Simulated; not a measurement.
# Structures of VP$_{2}$: which is lowest?

Plane-wave DFT with scalar-relativistic PAW potentials, cutoff 420 eV, Γ-centred meshes chosen by cell and gap, Gaussian smearing with energies taken to zero width. Every cell was relaxed (cell and atoms) in a run of its own, within the symmetry of its start. Functional: PBEsol.

Relaxed structures (starts from databases or built by putting these elements on another compound's sites):
A. I4/mcm, 6 atoms in the computed cell, a = 5.507 Å, c = 5.152 Å; sites (symmetry × multiplicity) V 422 × 4, P m.2m × 8; start: built
B. Cmc2_1, 6 atoms in the computed cell, a = 3.045 Å, b = 10.933 Å, c = 4.866 Å; sites (symmetry × multiplicity) V m.. × 4, P m.. × 4 + m.. × 4; start: built
C. C2/m, 6 atoms in the computed cell, a = 8.378 Å, b = 3.063 Å, c = 7.093 Å, β = 119.2°; sites (symmetry × multiplicity) V m × 4, P m × 4 + m × 4; start: database

Problem. Rank them by energy. Could pressure change the order?

Solution.
| structure | group | E − E(lowest) (meV/atom) | V (Å³/atom) | gap on mesh (eV) |
| --- | --- | --- | --- | --- |
| C | C2/m | 0.0 | 13.25 | 0.00 |
| B | Cmc2_1 | 97 | 13.50 | 0.00 |
| A | I4/mcm | 153 | 13.02 | 0.00 |

C is lowest, 97 meV/atom under B. The two lowest differ in volume by under 3 %, too little for a first-order estimate of what pressure does to that pair (other pairs aren't weighed here); with rigid cells even 3 % in favour of the higher one would need about 39 GPa. Other structures may lie lower than all of these, and vibrations aren't counted.

Timing: 3 timed runs behind this (PBEsol cell relaxation; inputs of 6 atoms) took 47 s to 3.6 min of wall time each, on one thread of Arm Neoverse V2 or Intel Xeon 6975P-C (Granite Rapids), where recorded. Some hosts were shared, and the program was a development build.
